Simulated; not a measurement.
## ²⁵Mg nuclear quadrupole resonance in MgB2H8

Cell: a computed structure from the Materials Project (it need not be an observed phase), taken as it stands.

```cif
data_MgB2H8
_symmetry_space_group_name_H-M 'I-4m2'
_symmetry_Int_Tables_number 119
_cell_length_a 8.3362
_cell_length_b 8.3362
_cell_length_c 8.7604
_cell_angle_alpha 90.000
_cell_angle_beta 90.000
_cell_angle_gamma 90.000
loop_
_atom_site_label
_atom_site_type_symbol
_atom_site_symmetry_multiplicity
_atom_site_Wyckoff_symbol
_atom_site_fract_x
_atom_site_fract_y
_atom_site_fract_z
Mg1 Mg 2 c 0.0000 0.5000 0.2500
Mg2 Mg 2 a 0.0000 0.0000 0.0000
B B 8 i 0.0000 0.2235 0.1689
H7 H 8 i 0.5000 0.2440 0.8056
H11 H 16 j 0.1245 0.8511 0.1463
H19 H 8 i 0.0000 0.6617 0.0808
```

One atom of each set is listed; the run and its k-mesh use a cell of 22 atoms with edges of 7.34, 7.34, 7.34 Å.

Level of theory: DFT, PBE, plane waves and PAW, scalar-relativistic, 420 eV cutoff, Γ-centred 5×5×5 k-points, Fermi–Dirac smearing 0.02 eV.

²⁵Mg: I = 5/2, Q = 199.4 mb (year-2017 value). Static lattice, zero field.

Sites with a gradient: Mg1 (1 atom; 8 H at 2.00–2.09 Å); Mg2 (1 atom; 8 H at 2.06 Å).

Task: The simulated spectrum has lines at 0.619, 0.940, 1.24, 1.88 MHz. Sort them into the sets that belong together, and say which site each set most likely comes from.

Result: For I = 5/2 and η = 0 the lines are 3|C_Q|/20 and twice that; η pulls their ratio below 2. Mg1: 0.940, 1.88 MHz (|C_Q| = 6.27 MHz, η = 0.00). Mg2: 0.619, 1.24 MHz (|C_Q| = 4.13 MHz, η = 0.00).

The sites follow from the calculation. An axis of threefold or higher order runs through Mg2 and Mg1, so V_zz lies along it and η is zero. Like point charges on the first shell alone (each adding as 1/d³) would put Mg2 above Mg1: the covalent part of each bond and the atoms beyond the first shell count as well.

Time and hardware: the run behind this (22 atoms in its input) took 49 s of wall time on one thread of Arm Neoverse N1. The command was `dft run input.yaml --threads 1 --pin off --max-ram 2560MiB --backend cpu --events-out ev --progress --plain --runs-dir out`. The host was shared, and the program was a development build.
